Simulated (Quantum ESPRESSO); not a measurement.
**CaTl under changes of volume**

One of the cells (28.467 Å³/atom); the others are scaled copies at fixed shape and fractional positions:

```
Tl Ca
1.0
     3.84700    0.00000    0.00000
     0.00000    3.84700    0.00000
     0.00000    0.00000    3.84700
Tl Ca
1 1
Direct
  0.50000 0.50000 0.50000
  0.00000 0.00000 0.00000
```

* Program: Quantum ESPRESSO 7.5
* Functional: PBE
* Potentials or basis: SSSP 1.3 efficiency PBE
* Cutoff: 748 eV
* Density cutoff: 5987 eV
* k mesh: 7 × 7 × 7
* Occupations: fermi-dirac, width 0.05 eV
* Spin: no spin polarisation

```tsv
volume (Å³/atom)	energy over the lowest point (meV/atom)	pressure (GPa)
26.759	?	?
27.328	16.61	2.6
27.897	8.20	1.7
28.467	2.83	0.9
29.036	0.17	0.2
29.605	0.00	-0.4
30.175	1.93	-1.0
```

Q: What does the run at 26.759 Å³/atom give?

A: Energy over the lowest point 28.49 meV/atom; pressure 3.6 GPa.

Worked out: A Birch-Murnaghan fit of order 3 (a polynomial in V^(-2/3)) to the other rows has its minimum at 29.37 Å³/atom with B0 = V·E''(V) = 33 GPa and B' = 4.9. It gives 28.46 meV/atom at 26.759 Å³/atom, against the run's 28.49, and -dE/dV = 3.9 GPa, against 3.6.

Energies are extrapolated to zero smearing.

Cost: 7 timed runs behind this (PBE single point; inputs of 2 atoms) needed 25 to 28 s of wall time each (median 26 s), on one thread of Arm Neoverse V1. Launch command: `OMP_NUM_THREADS=1 pw.x -in pw.in > pw.out`. The hosts were shared with other jobs, which can slow a run.
